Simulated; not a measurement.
Clean, relaxed (100) surface of Mo, space group Im-3m (No. 229) (top face towards +c; atoms held fixed, by place in the list: 1, 2):

```xyz
5
Lattice="3.1293 0.0000 0.0000 0.0000 3.1293 0.0000 0.0000 0.0000 23.2586" Properties=species:S:1:pos:R:3 pbc="T T T"
Mo    1.5647    1.5647    8.5000
Mo    0.0000    0.0000   10.0647
Mo    1.5647    1.5647   11.5897
Mo    0.0000    0.0000   13.2149
Mo    1.5647    1.5647   14.5935
```

All numbers below come from an electronic-structure code, DFT PBEsol, scalar-relativistic, plane waves, PAW. Cutoff 420 eV; k points 9×9×1 on the computed 5-atom cell (Γ-centred); Gaussian smearing, width 0.10 eV; no spin polarisation. The cell repeats along c with a dipole correction in the vacuum.

E_ads counts from the clean slab and the free adsorbate (spin-polarised where it has unpaired electrons); negative means bound. With the adsorbate the cell is lengthened along c to keep the vacuum.

(1) N (atom) is put on the top face (one adsorbate per 9.8 Å²) at each of these sites and relaxed. Order them from strongest to weakest binding.
A. bridge (Mo-Mo) at (0.00, 0.50)
B. top (Mo) at (0.50, 0.50)
C. hollow (over Mo) at (0.00, 0.00)

Each end is the local minimum or symmetric point that its start leads to. The slab is only 6.3 Å thick, so the energies aren't converged with thickness.

For at least one of the starts the bottom face's work function also shifts by over 0.1 eV: the slab is too thin to screen the adsorbate, so the work functions aren't converged with thickness.

Spin polarisation was left out, and a magnetic state may lie lower.

Results:

(1) C (-7.60 eV), A (-6.50 eV), B (-4.95 eV).

Wall-clock times, where recorded: PBEsol cell relaxation, 3 s on 2 threads; PBEsol single point, 35 s on one thread; PBEsol relaxation (4 runs, 5 to 6 atoms), 33 to 73 s each on 1 to 2 threads. They ran on various Arm Neoverse and Intel Xeon processors (where recorded). The times give a sense of scale, and aren't a controlled comparison. Some hosts were shared, so the times are rough. The program was a development build.
